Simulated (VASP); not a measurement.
Wanted: the native input for a VASP 6.6.1 run.

```yaml
Task: single point
Functional: PBE
Potentials_or_basis: VASP PAW PBE potentials, release 64 (Al, Ru_pv)
Cutoff: 520 eV
k_mesh: 12 × 12 × 4
Occupations: gaussian, width 0.1 eV
Spin: no spin polarisation
Dipole_correction: no
Further_INCAR_settings: ALGO = Fast; EDIFF = 1e-06; NBANDS = 29
```

The structure of Al2Ru lies in POSCAR:

```
Al2Ru
1.0
    3.0867191512      0.0000000000      0.0000000000
    0.0000000000      3.0867191512      0.0000000000
    0.0000000000      0.0000000000      8.3049835276
Al Ru
4 2
Direct
    0.5000000000      0.5000000000      0.1604666718
    0.0000000000      0.0000000000      0.3395333282
    0.0000000000      0.0000000000      0.6604666718
    0.5000000000      0.5000000000      0.8395333282
    0.0000000000      0.0000000000      0.0000000000
    0.5000000000      0.5000000000      0.5000000000
```

The cell comes from a database or a generator and needn't be the stable form of this composition.

The cell isn't the ideal one: equal strain along all axes, cell held, atoms relaxed: -2.0 %.

The input as run:

INCAR

```
  PREC = Accurate
  ENCUT = 520
  EDIFF = 1E-6
  ISMEAR = 0
  SIGMA = 0.1
  LREAL = False
  LASPH = True
  NELM = 100
  ALGO = Fast
  ISIF = 2
  LWAVE = False
  LCHARG = False
  GGA = PE
  NBANDS = 29
```

KPOINTS

```
Automatic mesh
0
Gamma
  12 12 4
```

Potentials or basis: VASP PAW PBE potentials, release 64 (Al, Ru_pv).

Run with:

```console
$ cat potpaw_PBE.64/Al/POTCAR potpaw_PBE.64/Ru_pv/POTCAR > POTCAR
$ mpirun -np 1 vasp_std > vasp.out
```

It gave:

```json
{
  "Pressure": "11.6 GPa",
  "Band gap on the k mesh": "none (metal or under the smearing width)"
}
```

Wall time 67 s on 1 thread of Intel(R) Xeon(R) 6975P-C (Granite Rapids), with other jobs on the host, peak memory 0.29 GiB.
